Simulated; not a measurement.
**HgTe: what symmetry allows forces and stress to be**

```
CELL_PARAMETERS angstrom
-0.00152 3.39886 3.35051
3.38635 0.01099 3.33800
3.39734 3.39734 0.00000
ATOMIC_POSITIONS crystal
Hg 0.98154 0.98776 0.01535
Te 0.76846 0.76224 0.73465
```

All numbers below come from an electronic-structure code, DFT PBEsol, scalar-relativistic, plane waves, PAW.

Plane waves to 420 eV, a k mesh through Γ of 10×10×10 on the computed 2-atom cell and Gaussian smearing (0.10 eV); no spin polarisation.

This distorted cell has space group Cm, with 2 operations.

Task: Without a calculation: in which directions can each atom feel a force?

Result: A force must be left unchanged by every operation that keeps its atom in place, so it lies in the space that those operations leave fixed. Atoms that the group maps onto each other feel forces of one size.
| atom | site symmetry | operations at the site | equivalent to atom | allowed force (Cartesian) |
| --- | --- | --- | --- | --- |
| Hg1 | m | 2 | 1 | in the plane normal to (0.71, 0.71, 0.00) |
| Te2 | m | 2 | 2 | in the plane normal to (0.71, 0.71, 0.00) |

That leaves 4 independent force components of 6, tied by 2 conditions that the forces sum to zero, so 2 remain. A relaxation in this cell that keeps the symmetry moves the atoms in these directions alone.

Task: And the stress tensor?

Result: It must be invariant under the point group, which leaves 4 independent components: xx = yy. Further linear relations between components hold in this frame.

Task: Do the computed values obey this?

Result: Yes. Forces (eV/Å):
```
Hg1 -0.015  0.015  0.376
Te2  0.015 -0.015 -0.376
```

Stress (GPa, compression positive, xx yy zz yz xz xy): -3.09 -3.09 -3.05 -0.04 0.04 0.55. The program imposes the same operations on density, forces and stress, so this confirms the analysis and is no independent test of the calculation.

Spin–orbit coupling is left out, which can shift energies with elements as heavy as these.

The PBEsol single point behind this (2 atoms in its input) needed 2.6 min on one thread (processor not recorded). Command: `dft run input.yaml --threads 1 --pin off --max-ram 1331MiB --backend cpu --events-out ev --progress --plain --runs-dir out`. The program was a development build.
